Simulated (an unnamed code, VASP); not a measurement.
# One calculation of Cr, two programs

```
Cr
1.0
    -1.49963    1.49963    1.38427
     1.49963   -1.49963    1.38427
     1.49963    1.49963   -1.38427
Cr
1
Direct
  0.00000 0.00000 0.00000
```

Change from the starting cell: strain +0.040 along x and y, -0.040 along z, atoms carried along.

Alike in both runs: task single point; functional PBE; k mesh 24 × 24 × 24; occupations gaussian, width 0.15 eV; no spin polarisation.

```csv
,VASP,unnamed code
version,VASP 6.6.1,unnamed code
potentials or method,"VASP PAW PBE potentials, release 64 (Cr_pv)","scalar-relativistic, plane waves, PAW"
plane-wave cutoff (eV),520,420
valence electrons in the cell,12,14
```

VASP gave:

```
gap on the k mesh at the Fermi level (eV)       : none
pressure (GPa)                                  : -15.9
largest component of the traceless stress (GPa) : 15.46
```

Question: Estimate the unnamed code's values.

Answer: gap on the k mesh at the Fermi level (eV): none; pressure (GPa): -15.5; largest component of the traceless stress (GPa): 15.60.

A gap of «none» marks a metal or a gap that the smearing closes. The functional is the same, so the differences come from potentials, cutoffs and numerics. The two sets of potentials don't hold the same shells in valence.

Caveats: so large a pressure means that the cell lies far from this level's equilibrium, or that cutoff or potentials fall short (VASP); the run has no spin polarisation. Spin polarisation is off, so any magnetic state and its effect on volume and gap are missing.

Time and hardware:

- unnamed code: 6.5 s of wall time on 1 thread of an Arm Neoverse V2, started by `dft run input.yaml --threads 1 --pin off --max-ram 2560MiB --backend cpu --events-out ev --progress --plain --runs-dir out`.

Each run was timed once on a shared host, so it is rough. A time includes anything else that the run computed. The unnamed code was a development build. These times show the scale of the cost.
